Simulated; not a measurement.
Input and command of a plane-wave DFT calculation:

```yaml
crystal:
  lattice:
    - [3.722634956, 0.0, -0.0294281257]
    - [0.0, 3.7421728141, 0.0]
    - [-1.812718832, 0.0, 6.3361895325]
  atoms:
    - { symbol: Ta, position: [0.6456676884, 0.0, 0.7914242706] }
    - { symbol: Ta, position: [0.3543323116, 0.0, 0.2085757294] }
    - { symbol: O, position: [0.6492941207, 0.5, 0.7988981407] }
    - { symbol: O, position: [0.3507058793, 0.5, 0.2011018593] }
    - { symbol: O, position: [0.1850583547, 0.0, 0.8702266246] }
    - { symbol: O, position: [0.8149416453, 0.0, 0.1297733754] }
    - { symbol: O, position: [0.5, 0.0, 0.5] }
basis:
  ecutwfc: 500
kpoints:
  mp_grid: { grid: [6, 6, 4] }
hamiltonian:
  xc: r2scan
scf:
  occupations: { method: gaussian, width: 0.05 }
output:
  forces: true
  stress: true
  eigenvalues: true
```

```bash
dft run input.yaml --threads 2 --pin off --max-ram 5120MiB --backend cpu --events-out ev --progress --plain --runs-dir out
```

Processor: Intel(R) Xeon(R) 6975P-C (Granite Rapids), 2 threads, on a host shared with other jobs.

Question: Estimate time, memory and problem size.

Answer: About 6.2 s on 2 threads of Intel(R) Xeon(R) 6975P-C (Granite Rapids), with other jobs on the host, peak memory 0.69 GiB. It solves 35 bands at 56 k points (the mesh reduced by symmetry) with about 2245 plane waves, in 8 SCF iterations.
